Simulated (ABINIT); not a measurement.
InTe: single point with PBE

Crystal: InTe.

```xyz
2
Lattice="3.8824 0.0000 0.0000 0.0000 3.8824 0.0000 0.0000 0.0000 3.8824" Properties=species:S:1:pos:R:3 pbc="T T T"
Te    1.9412    1.9412    1.9412
In    0.0000    0.0000    0.0000
```

The cell comes from a database or a generator and needn't be the stable form of this composition.

```
Program             : ABINIT 10.8.3 (patched build)
Task                : single point
Functional          : PBE
Potentials or basis : PseudoDojo NC SR PBE v0.4.1 standard
Cutoff              : 952 eV
k mesh              : 5 × 5 × 5
Occupations         : fermi-dirac, width 0.05 eV
Spin                : no spin polarisation
```

```
Pressure                                              : 0.8 GPa
Band gap on the k mesh                                : none (metal or under the smearing width)
Valence electrons inside the program's atomic spheres : Te 11.93; In 9.90
```

Levels at points of the mesh, in eV from the Fermi level:
| k point | band 11 | band 12 | band 13 | band 14 | band 15 | band 16 | band 17 | band 18 |
| --- | --- | --- | --- | --- | --- | --- | --- | --- |
| (0.00, 0.00, 0.00) | -12.03 | -3.21 | -1.26 | -1.26 | -1.26 | 4.23 | 4.23 | 7.20 |

Wall time 9.2 s on 4 MPI ranks on Arm Neoverse V1, on a shared host, peak memory 0.28 GiB a rank.

The run has no spin-orbit coupling, so splittings on Te are missing.
